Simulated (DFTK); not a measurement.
Crystal: CrB2.

```
Cr B
1.0
     2.97000    0.00000    0.00000
    -1.48500    2.57210    0.00000
     0.00000    0.00000    3.07000
Cr B
1 2
Direct
  0.00000 0.00000 0.00000
  0.66667 0.33333 0.50000
  0.33333 0.66667 0.50000
```

Alike in all runs: program DFTK 0.8.2; functional PBE; potentials or basis dojo.nc.sr.pbe.v0_4_1.standard.upf (PBE); cutoff 1279 eV; k mesh 10 × 10 × 9; occupations fermi-dirac, width 0.05 eV.

Starts and where they ended:

```tsv
start	free energy over the lowest (meV/atom)	net moment (μB)	site or absolute moments (μB)	gap
collinear spin, ferromagnetic start of up to 4.5 μB	0.0	1.57	Cr +1.62; B -0.03	none (metal or under the smearing width)
no spin polarisation	41.4	-	-	none (metal or under the smearing width)
collinear spin, ferromagnetic start of up to 3 μB	0.0	1.57	Cr +1.62; B -0.03	none (metal or under the smearing width)
collinear spin, zero start	41.4	0.00	absolute 0.00	none (metal or under the smearing width)
```

The spin-polarised runs without a constraint all converged, yet they end up to 41 meV/atom apart: a converged run can sit in a state that isn't the lowest. Allowing spin polarisation gains 41 meV/atom. A still lower state may exist.

Caveats: a cell with one magnetic atom can't hold antiferromagnetic order, which such compounds often take (some runs).

Cost: 4 timed runs behind this (PBE single point; inputs of 3 atoms) needed 4.1 to 7.9 min of wall time each, on one thread of AMD EPYC 7R43 (Zen 3) or Intel Xeon 6975P-C (Granite Rapids). Launch command: `julia --threads=1 run.jl`. The hosts were shared with other jobs.
